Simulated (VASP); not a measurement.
# ScAl (Pm-3m) in VASP: further runs

Runs on ScAl. Level: PBEsol. Tasks: equation of state.

Program: VASP 6.6.1. These are calculated values, not measurements. Logs are shortened: lines on timing, memory, paths and dates and some standing lists are left out, and cuts for length are marked.

**1. The undisturbed crystal**

The structure is cubic, space group Pm-3m (No. 221). Conventional cell: a = 3.370 Å, b = 3.370 Å, c = 3.370 Å, α = 90.00°, β = 90.00°, γ = 90.00°. Sc (site symmetry m-3m) has 8 Al at 2.92 Å as nearest neighbours. Al (site symmetry m-3m) has 8 Sc at 2.92 Å as nearest neighbours.

The cell comes from a database or a generator and needn't be the stable form of this composition.

**2. Equation of state, PBEsol, 18.57 Å³/atom**

File INCAR:

```
SYSTEM = ScAl
PREC = Accurate
ENCUT = 900
EDIFF = 1E-8
ISMEAR = 1
SIGMA = 0.05
LREAL = .FALSE.
LASPH = .TRUE.
NELM = 100
ALGO = Normal
ISIF = 2
LWAVE = .FALSE.
LCHARG = .FALSE.
GGA = PS
ADDGRID = .FALSE.
```

File KPOINTS:

```
Automatic mesh
0
G
  11 11 11
  0 0 0
```

File POSCAR:

```
ScAl
1.0
    3.3363027133      0.0000000000      0.0000000000
    0.0000000000      3.3363027133      0.0000000000
    0.0000000000      0.0000000000      3.3363027133
Sc Al
1 1
Direct
    0.5000000000      0.5000000000      0.5000000000
    0.0000000000      0.0000000000      0.0000000000
```

Potentials or basis: VASP PAW PBE potentials, release 64 (Sc_sv, Al).

Command:

```bash
$ cat potpaw_PBE.64/Sc_sv/POTCAR potpaw_PBE.64/Al/POTCAR > POTCAR
$ mpirun -np 1 vasp_std > vasp.out
```

OUTCAR:

```text
SYSTEM = ScAl
   PREC = Accurate
   ENCUT = 900
   EDIFF = 1E-8
   ISMEAR = 1
   LREAL = .FALSE.
   LASPH = .TRUE.
   NELM = 100
   ISIF = 2
   GGA = PS

 ion  position               nearest neighbor table
   1  0.500  0.500  0.500-   2 2.89   2 2.89   2 2.89   2 2.89   2 2.89   2 2.89   2 2.89   2 2.89

   2  0.000  0.000  0.000-   1 2.89   1 2.89   1 2.89   1 2.89   1 2.89   1 2.89   1 2.89   1 2.89

  LATTYP: Found a simple cubic cell.
 ALAT       =     3.3363027133

  Lattice vectors:

 A1 = (   3.3363027133,   0.0000000000,   0.0000000000)
 A2 = (   0.0000000000,   3.3363027133,   0.0000000000)
 A3 = (   0.0000000000,   0.0000000000,   3.3363027133)

Analysis of symmetry for initial positions (statically):
=====================================================================
 Subroutine PRICEL returns:
 Original cell was already a primitive cell.

 Routine SETGRP: Setting up the symmetry group for a
 simple cubic supercell.

 Subroutine GETGRP returns: Found 48 space group operations
 (whereof 48 operations were pure point group operations)
 out of a pool of 48 trial point group operations.

The static configuration has the point symmetry O_h .

Analysis of symmetry for dynamics (positions and initial velocities):
=====================================================================
 Subroutine PRICEL returns:
 Original cell was already a primitive cell.

 Routine SETGRP: Setting up the symmetry group for a
 simple cubic supercell.

 Subroutine GETGRP returns: Found 48 space group operations
 (whereof 48 operations were pure point group operations)
 out of a pool of 48 trial point group operations.

The dynamic configuration has the point symmetry O_h .

 Subroutine INISYM returns: Found 48 space group operations
 (whereof 48 operations are pure point group operations),
 and found     1 'primitive' translations

----------------------------------------------------------------------------------------

                                     Primitive cell

  volume of cell :      37.1361

  direct lattice vectors                    reciprocal lattice vectors
     3.336302713  0.000000000  0.000000000     0.299732994  0.000000000  0.000000000
     0.000000000  3.336302713  0.000000000     0.000000000  0.299732994  0.000000000
     0.000000000  0.000000000  3.336302713     0.000000000  0.000000000  0.299732994

  length of vectors
     3.336302713  3.336302713  3.336302713     0.299732994  0.299732994  0.299732994

  position of ions in fractional coordinates (direct lattice)
     0.500000000  0.500000000  0.500000000
     0.000000000  0.000000000  0.000000000

  ion indices of the primitive-cell ions
   primitive index   ion index
                 1           1
                 2           2

----------------------------------------------------------------------------------------

 KPOINTS: Automatic mesh

Automatic generation of k-mesh.
 Grid dimensions read from file:
 generate k-points for:   11   11   11

 Generating k-lattice:

  Cartesian coordinates                     Fractional coordinates (reciprocal lattice)
     0.027248454  0.000000000  0.000000000     0.090909091  0.000000000  0.000000000
     0.000000000  0.027248454  0.000000000     0.000000000  0.090909091  0.000000000
     0.000000000  0.000000000  0.027248454     0.000000000  0.000000000  0.090909091

  Length of vectors
     0.027248454  0.027248454  0.027248454

  Shift w.r.t. Gamma in fractional coordinates (k-lattice)
     0.000000000  0.000000000  0.000000000

 Subroutine IBZKPT returns following result:
 ===========================================

 Found     56 irreducible k-points:

 Following reciprocal coordinates:
            Coordinates               Weight
  0.000000  0.000000  0.000000      1.000000
  0.090909  0.000000  0.000000      6.000000
  0.181818  0.000000  0.000000      6.000000
  0.272727  0.000000  0.000000      6.000000
  0.363636  0.000000  0.000000      6.000000
  0.454545  0.000000  0.000000      6.000000
[... 16 lines left out ...]
  0.181818  0.090909  0.090909     24.000000
  0.272727  0.090909  0.090909     24.000000
 [... further k-points ...]
   k-points           NKPTS =     56   k-points in BZ     NKDIM =     56   number of bands    NBANDS=     11
   number of dos      NEDOS =    301   number of ions     NIONS =      2
   total plane-waves  NPLWV =  46656
   dimension x,y,z NGX =    36 NGY =   36 NGZ =   36
   dimension x,y,z NGXF=    72 NGYF=   72 NGZF=   72
   ions per type =               1   1
   NGX,Y,Z   is equivalent  to a cutoff of  17.94, 17.94, 17.94 a.u.
   NGXF,Y,Z  is equivalent  to a cutoff of  35.88, 35.88, 35.88 a.u.
 SYSTEM =  ScAl
   PREC   = accura    normal or accurate (medium, high low for compatibility)
   ISTART =      0    job   : 0-new  1-cont  2-samecut
   ICHARG =      2    charge: 1-file 2-atom 10-const
   ISPIN  =      1    spin polarized calculation?
   LNONCOLLINEAR =      F non collinear calculations
   LSORBIT =      F    spin-orbit coupling
   LASPH  =      T    aspherical Exc in radial PAW
   ENCUT  =  900.0 eV  66.15 Ry    8.13 a.u.   8.16  8.16  8.16*2*pi/ulx,y,z
   NELM   =    100;   NELMIN=  2; NELMDL= -5     # of ELM steps
   EDIFF  = 0.1E-07   stopping-criterion for ELM
   LREAL  =      F    real-space projection
   EDIFFG = 0.1E-06   stopping-criterion for IOM
   NSW    =      0    number of steps for IOM
   IBRION =     -1    ionic relax: 0-MD 1-quasi-New 2-CG
   NFREE  =      0    steps in history (QN), initial steepest desc. (CG)
   ISIF   =      2    stress and relaxation
   ISYM   =      2    0-nonsym 1-usesym 2-fastsym
   POTIM  = 0.5000    time-step for ionic-motion
   TEBEG  =    0.0;   TEEND  =   0.0 temperature during run
   PSTRESS=    0.0 pullay stress
   NELECT =      14.0000    total number of electrons
   NUPDOWN=      -1.0000    fix difference up-down
   EMIN   =  10.00;   EMAX   =-10.00  energy-range for DOS
   EFERMI =   0.00;   METHOD = LEGACY
   ISMEAR =     1;   SIGMA  =   0.05  broadening in eV -4-tet -1-fermi 0-gaus
   EFERMI_NEDOS =   21; number of points for ismear=-14 and -15
   IALGO  =     38    algorithm
   IMIX   =      4    mixing-type and parameters
     AMIX     =   0.40;   BMIX     =  1.00
     AMIX_MAG =   1.60;   BMIX_MAG =  1.00
  volume/ion in A,a.u.               =      18.57       125.30
  Fermi-wavevector in a.u.,A,eV,Ry     =   1.182639  2.234863 19.029573  1.398634
  Thomas-Fermi vector in A             =   2.318889
   LORBIT       =      0    0 simple, 1 ext, 2 COOP (PROOUT), +10 PAW based schemes
   GGA     = PS    functional components
   LHFCALC =     F    Hartree Fock is set to
   AEXX    =    0.0000 exact exchange contribution
   IVDW    =     0    specifies the selected vdW correction
   LEPSILON=     F    determine dielectric tensor
   LRPA    =     F    only Hartree local field effects (RPA)
 non-spin polarized calculation
 Methfessel and Paxton  Order N= 1 SIGMA  =   0.05
  energy-cutoff  :      900.00
  volume of cell :       37.14
 maximum number of plane-waves:      2301
 NGX is ok and might be reduce to    36
   NGX = 17   NGY = 17   NGZ = 17

 number of electron      14.0000001 magnetization

 Free energy of the ion-electron system (eV)
  ---------------------------------------------------
  ext. energy  EPLUGINS =         0.00000000
  ---------------------------------------------------
  free energy    TOTEN  =       -11.62075063 eV

  energy without entropy =      -11.62056793  energy(sigma->0) =      -11.62068973

 E-fermi :   6.2026     XC(G=0): -10.5308

 val. band max:        6.1875408988   @ k =   0.3636   0.0909   0.0000
 cond. band min:       6.2104464786   @ k =   0.4545   0.3636   0.0000
 fundamental gap:      0.0229055798
 Fermi energy:         6.2025811636

 k-point     1 :       0.0000    0.0000    0.0000
  band No.  band energies     occupation
      1     -42.9258      2.00000
      2     -21.6019      2.00000
      3     -21.6019      2.00000
      4     -21.6019      2.00000
      5      -2.3667      2.00000
      6       5.4851      2.00000
      7       5.4851      2.00000
      8       9.0120      0.00000
      9       9.0120      0.00000
     10       9.0120      0.00000
     11      10.0783      0.00000

 k-point     2 :       0.0909    0.0000    0.0000
  band No.  band energies     occupation
      1     -42.9244      2.00000
      2     -21.6184      2.00000
      3     -21.6004      2.00000
      4     -21.6004      2.00000
      5      -2.2449      2.00000
      6       5.3685      2.00000
      7       5.5473      2.00000
      8       8.6294      0.00000
      9       8.6294      0.00000
     10       9.0305      0.00000
     11       9.7505      0.00000

 k-point     3 :       0.1818    0.0000    0.0000
  band No.  band energies     occupation
      1     -42.9207      2.00000
      2     -21.6624      2.00000
      3     -21.5965      2.00000
      4     -21.5965      2.00000
      5      -1.8859      2.00000
      6       4.9033      2.00000
      7       5.7240      2.00000
      8       8.0541      0.00000
      9       8.0541      0.00000
     10       9.0807      0.00000
     11       9.3377      0.00000

 k-point     4 :       0.2727    0.0000    0.0000
  band No.  band energies     occupation
      1     -42.9159      2.00000
      2     -21.7195      2.00000
      3     -21.5914      2.00000
      4     -21.5914      2.00000
      5      -1.3081      2.00000
      6       4.0086      2.00000
      7       5.9816      2.00000
      8       7.5627      0.00000
      9       7.5627      0.00000
     10       9.1479      0.00000
     11       9.3826      0.00000

 k-point     5 :       0.3636    0.0000    0.0000
  band No.  band energies     occupation
      1     -42.9114      2.00000
      2     -21.7714      2.00000
      3     -21.5866      2.00000
      4     -21.5866      2.00000
      5      -0.5456      2.00000
      6       2.8869      2.00000
      7       6.2536     -0.05429
      8       7.2136      0.00000
      9       7.2136      0.00000
     10       9.2113      0.00000
     11       9.7643      0.00000
[... 211 lines left out ...]
 k-point    21 :       0.4545    0.4545    0.0000
  band No.  band energies     occupation
      1     -42.8925      2.00000
      2     -21.7718      2.00000
      3     -21.7712      2.00000
      4     -21.5662      2.00000
      5       1.3785      2.00000
      6       4.1240      2.00000
      7       4.3774      2.00000
      8       5.6523      2.00000
      9       7.7597      0.00000
     10       7.7984      0.00000
     11      10.0322      0.00000

 k-point    22 :       0.0909    0.0909    0.0909
  band No.  band energies     occupation
      1     -42.9217      2.00000
      2     -21.6175      2.00000
      3     -21.6142      2.00000
      4     -21.6142      2.00000
      5      -2.0058      2.00000
      6       5.4258      2.00000
      7       5.4258      2.00000
      8       7.9582      0.00000
      9       8.5309      0.00000
     10       8.5309      0.00000
     11      10.4571      0.00000

 k-point    23 :       0.1818    0.0909    0.0909
  band No.  band energies     occupation
      1     -42.9180      2.00000
      2     -21.6590      2.00000
      3     -21.6120      2.00000
      4     -21.6102      2.00000
      5      -1.6559      2.00000
      6       5.0254      2.00000
      7       5.5900      2.00000
      8       7.5292      0.00000
      9       7.9465      0.00000
     10       8.6237      0.00000
     11       9.9525      0.00000

 k-point    24 :       0.2727    0.0909    0.0909
  band No.  band energies     occupation
      1     -42.9132      2.00000
      2     -21.7154      2.00000
      3     -21.6066      2.00000
      4     -21.6049      2.00000
      5      -1.0942      2.00000
      6       4.1591      2.00000
      7       5.8357      2.00000
      8       7.3195      0.00000
      9       7.4235      0.00000
     10       8.7423      0.00000
     11       9.7254      0.00000

 [... further k-points ...]

------------------------ aborting loop because EDIFF is reached ----------------------------------------

  FORCE on cell =-STRESS in cart. coord.  units (eV):
  Direction    XX          YY          ZZ          XY          YZ          ZX
  --------------------------------------------------------------------------------------
  -------------------------------------------------------------------------------------
  Total        0.1702336      0.1702336      0.1702336      0.0000000     -0.0000000     -0.0000000
  in kB        7.3444526      7.3444526      7.3444526      0.0000000     -0.0000000     -0.0000000
  external PRESSURE =       7.3444526 kB  Pullay stress =       0.0000000 kB

 VOLUME and BASIS-vectors are now :
 -----------------------------------------------------------------------------
  energy-cutoff  :      900.00
  volume of cell :       37.14
      direct lattice vectors                 reciprocal lattice vectors
     3.336302713  0.000000000  0.000000000     0.299732994  0.000000000  0.000000000
     0.000000000  3.336302713  0.000000000     0.000000000  0.299732994  0.000000000
     0.000000000  0.000000000  3.336302713     0.000000000  0.000000000  0.299732994

 POSITION                                       TOTAL-FORCE (eV/Angst)
 -----------------------------------------------------------------------------------
      1.66815      1.66815      1.66815         0.000000      0.000000      0.000000
      0.00000      0.00000      0.00000         0.000000      0.000000      0.000000
 -----------------------------------------------------------------------------------
    total drift:                                0.000000      0.000000      0.000000

  FREE ENERGIE OF THE ION-ELECTRON SYSTEM (eV)
  ---------------------------------------------------
  free  energy   TOTEN  =       -11.6207506345 eV

  energy  without entropy=      -11.6205679261  energy(sigma->0) =      -11.62068973
```

It took 34 s on 1 thread of Intel Xeon Platinum 8488C (Sapphire Rapids), shared host; peak memory 0.24 GiB.

What came out:

```
Free energy            : -11.6208 eV
Pressure               : 0.7 GPa
Band gap on the k mesh : none (metal or under the smearing width)
```

Caveat: the PAW data sets were made with another functional, which shifts forces and pressure a little.

**3. Equation of state, PBEsol, 19.72 Å³/atom**

INCAR is that of step 2.

KPOINTS is that of step 2.

File POSCAR:

```
ScAl
1.0
    3.4037209321      0.0000000000      0.0000000000
    0.0000000000      3.4037209321      0.0000000000
    0.0000000000      0.0000000000      3.4037209321
Sc Al
1 1
Direct
    0.5000000000      0.5000000000      0.5000000000
    0.0000000000      0.0000000000      0.0000000000
```

Potentials or basis: VASP PAW PBE potentials, release 64 (Sc_sv, Al).

Command:

```bash
$ cat potpaw_PBE.64/Sc_sv/POTCAR potpaw_PBE.64/Al/POTCAR > POTCAR
$ mpirun -np 1 vasp_std > vasp.out
```

It took 41 s on 1 thread of Intel Xeon Platinum 8488C (Sapphire Rapids), shared host; peak memory 0.23 GiB.

Results (log left out):

```yaml
Free_energy: -11.5989 eV
Pressure: -3.6 GPa
Band_gap_on_the_k_mesh: none (metal or under the smearing width)
```

Caveat: the PAW data sets were made with another functional, which shifts forces and pressure a little.

**4. Equation of state, PBEsol, 18.57 Å³/atom**

Edit INCAR of step 3 so:

```diff
@@ -2,6 +2,6 @@
 PREC = Accurate
-ENCUT = 900
-EDIFF = 1E-8
+ENCUT = 250
+EDIFF = 1E-6
 ISMEAR = 1
-SIGMA = 0.05
+SIGMA = 0.2
 LREAL = .FALSE.
```

File KPOINTS:

```
Automatic mesh
0
G
  3 3 3
  0 0 0
```

File POSCAR:

```
ScAl
1.0
    3.3363027133      0.0000000000      0.0000000000
    0.0000000000      3.3363027133      0.0000000000
    0.0000000000      0.0000000000      3.3363027133
Sc Al
1 1
Direct
    0.5000000000      0.5000000000      0.5000000000
    0.0000000000      0.0000000000      0.0000000000
```

Command:

```bash
$ cat potpaw_PBE.64/Sc_sv/POTCAR potpaw_PBE.64/Al/POTCAR > POTCAR
$ mpirun -np 1 vasp_std > vasp.out
```

Run time: 2.1 s. Hardware: 1 thread of Intel Xeon Platinum 8488C (Sapphire Rapids), shared host; peak memory 0.11 GiB.

These settings aren't checked as converged: the numbers below hold their error.

Results:

```yaml
Free_energy: -11.7485 eV
Band_gap_on_the_k_mesh: 0.51 eV, indirect (least direct gap 1.14 eV)
```

Caveat: the k mesh is coarse (spacing up to 0.63 Å⁻¹), so the values aren't converged; the cutoff is under 1.25 times the usual one of these potentials, so pressure, stress and relaxed cells hold a basis-set (Pulay) error; the PAW data sets were made with another functional, which shifts forces and pressure a little; an odd mesh through Γ misses points on the zone boundary, where band edges often lie.

**5. Equation of state, PBEsol, 19.72 Å³/atom**

INCAR is that of step 4.

KPOINTS is that of step 4.

File POSCAR:

```
ScAl
1.0
    3.4037209321      0.0000000000      0.0000000000
    0.0000000000      3.4037209321      0.0000000000
    0.0000000000      0.0000000000      3.4037209321
Sc Al
1 1
Direct
    0.5000000000      0.5000000000      0.5000000000
    0.0000000000      0.0000000000      0.0000000000
```

Command:

```bash
$ cat potpaw_PBE.64/Sc_sv/POTCAR potpaw_PBE.64/Al/POTCAR > POTCAR
$ mpirun -np 1 vasp_std > vasp.out
```

Wall time 2 s (1 thread of Intel Xeon Platinum 8488C (Sapphire Rapids), shared host); peak memory 0.11 GiB.

These settings aren't checked as converged: the numbers below hold their error.

What came out:

```
Free energy            : -11.7100 eV
Band gap on the k mesh : 0.34 eV, indirect (least direct gap 1.03 eV)
```

Caveat: the k mesh is coarse (spacing up to 0.62 Å⁻¹), so the values aren't converged; the cutoff is under 1.25 times the usual one of these potentials, so pressure, stress and relaxed cells hold a basis-set (Pulay) error; the PAW data sets were made with another functional, which shifts forces and pressure a little; an odd mesh through Γ misses points on the zone boundary, where band edges often lie.

**6. Equation of state, PBEsol, 18.57 Å³/atom**

Edit INCAR of step 5 so:

```diff
@@ -2,3 +2,3 @@
 PREC = Accurate
-ENCUT = 250
+ENCUT = 300
 EDIFF = 1E-6
```

KPOINTS is that of step 5.

File POSCAR:

```
ScAl
1.0
    3.3363027133      0.0000000000      0.0000000000
    0.0000000000      3.3363027133      0.0000000000
    0.0000000000      0.0000000000      3.3363027133
Sc Al
1 1
Direct
    0.5000000000      0.5000000000      0.5000000000
    0.0000000000      0.0000000000      0.0000000000
```

Potentials or basis: VASP PAW PBE potentials, release 64 (Sc_sv, Al).

Command:

```bash
$ cat potpaw_PBE.64/Sc_sv/POTCAR potpaw_PBE.64/Al/POTCAR > POTCAR
$ mpirun -np 1 vasp_std > vasp.out
```

Wall time 2.3 s (1 thread of Intel Xeon Platinum 8488C (Sapphire Rapids), shared host); peak memory 0.12 GiB.

These settings aren't checked as converged: the numbers below hold their error.

What came out:

```yaml
Free_energy: -11.7504 eV
Pressure: -0.7 GPa
Band_gap_on_the_k_mesh: 0.51 eV, indirect (least direct gap 1.14 eV)
```

Caveat: the k mesh is coarse (spacing up to 0.63 Å⁻¹), so the values aren't converged; the PAW data sets were made with another functional, which shifts forces and pressure a little; an odd mesh through Γ misses points on the zone boundary, where band edges often lie.

**7. Equation of state, PBEsol, 19.72 Å³/atom**

INCAR is that of step 6.

KPOINTS is that of step 6.

File POSCAR:

```
ScAl
1.0
    3.4037209321      0.0000000000      0.0000000000
    0.0000000000      3.4037209321      0.0000000000
    0.0000000000      0.0000000000      3.4037209321
Sc Al
1 1
Direct
    0.5000000000      0.5000000000      0.5000000000
    0.0000000000      0.0000000000      0.0000000000
```

Command:

```bash
$ cat potpaw_PBE.64/Sc_sv/POTCAR potpaw_PBE.64/Al/POTCAR > POTCAR
$ mpirun -np 1 vasp_std > vasp.out
```

Wall time 2.2 s (1 thread of Intel Xeon Platinum 8488C (Sapphire Rapids), shared host); peak memory 0.11 GiB.

These settings aren't checked as converged: the numbers below hold their error.

What came out:

| Property | Result |
| --- | --- |
| Free energy | -11.7124 eV |
| Pressure | -5.2 GPa |
| Band gap on the k mesh | 0.34 eV, indirect (least direct gap 1.03 eV) |

Caveat: the k mesh is coarse (spacing up to 0.62 Å⁻¹), so the values aren't converged; the PAW data sets were made with another functional, which shifts forces and pressure a little; an odd mesh through Γ misses points on the zone boundary, where band edges often lie.

(Continued in part 2 of 7.)
